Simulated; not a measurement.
## ScBiO3: 209Bi NMR of the central transition

Cell: a Materials Project structure (computed, not necessarily an observed phase), taken as it stands.

Space group Cc (No. 9); a = 9.9810, b = 5.8942, c = 10.1495 Å, β = 108.92°.

| site | Wyckoff | site symmetry | x | y | z |
| --- | --- | --- | --- | --- | --- |
| Sc1 | 4a | 1 | 0.7406 | 0.2453 | 0.5010 |
| Sc2 | 4a | 1 | 0.4920 | 0.7485 | 0.2506 |
| Bi5 | 4a | 1 | 0.3600 | 0.3194 | 0.3667 |
| Bi7 | 4a | 1 | 0.6294 | 0.6838 | 0.6328 |
| O9 | 4a | 1 | 0.6524 | 0.9595 | 0.3702 |
| O10 | 4a | 1 | 0.8374 | 0.0190 | 0.6644 |
| O11 | 4a | 1 | 0.5704 | 0.3142 | 0.5819 |
| O12 | 4a | 1 | 0.4116 | 0.6861 | 0.4212 |
| O13 | 4a | 1 | 0.1332 | 0.0386 | 0.8351 |
| O14 | 4a | 1 | 0.3343 | 0.9754 | 0.1381 |

One atom of each set is listed; the run and its k-mesh use a cell of 20 atoms with edges of 5.80, 5.80, 10.15 Å.

Level of theory: DFT, r2SCAN, plane waves and PAW, scalar-relativistic, 500 eV cutoff, Γ-centred 5×5×3 k-points, Fermi–Dirac smearing 0.02 eV.

209Bi has I = 9/2 and Q = -516.0 mb (Pyykkö 2018); at 28.2 T its Larmor frequency is ν₀ = 196.3 MHz (from the bare nuclear moment; shielding lowers the observed one by a per cent or two). Only the quadrupole interaction is simulated: positions count from each site's isotropic chemical shift, and shift anisotropy, dipolar and J coupling are left out.

Problem. Give C_Q, η, the quadrupolar product P_Q = |C_Q|(1 + η²/3)^½, the second-order isotropic shift and the breadth of the pattern (static powder) for each Bi site.

Solution. 

| site | first shell | C_Q (MHz) | η | P_Q (MHz) | δ_QIS (ppm) | breadth (kHz) |
| --- | --- | --- | --- | --- | --- | --- |
| Bi5 | 4 O at 2.21–2.49 Å; also 5 O at 2.97–3.34 Å | 483 | 0.23 | 487 | -8560 | 10343 |
| Bi7 | 5 O at 2.21–2.81 Å; also 3 O at 3.15–3.19 Å | 432 | 0.35 | 440 | -6982 | 9001 |

δ_QIS = −(ν_Q²/30ν₀²)[I(I+1) − 3/4](1 + η²/3) × 10⁶ ppm with ν_Q = 3|C_Q|/[2I(2I−1)]; it falls as 1/B₀² in ppm, and the breadth as 1/B₀ in kHz.

At this cell the principal stresses reach 5 GPa in size with r2SCAN, which can matter for small gradients. The largest force is 0.5 eV/Å, so the atoms aren't at the calculated equilibrium and relaxing them would move these values. Spin–orbit coupling is left out, which by the program's warning shifts gradients at and beside heavy atoms such as Bi by some per cent, and by up to a factor of two. Newer work puts Q(²⁰⁹Bi) near −420 mb, which would lower these couplings by about a fifth.

Cost: the run behind this (20 atoms in its input) needed 4.3 min of wall time on one thread of Arm Neoverse V1. Command: `dft run input.yaml --threads 1 --pin off --max-ram 3072MiB --backend cpu --events-out ev --progress --plain --runs-dir out`. The host was shared with other jobs. The program was a development build.
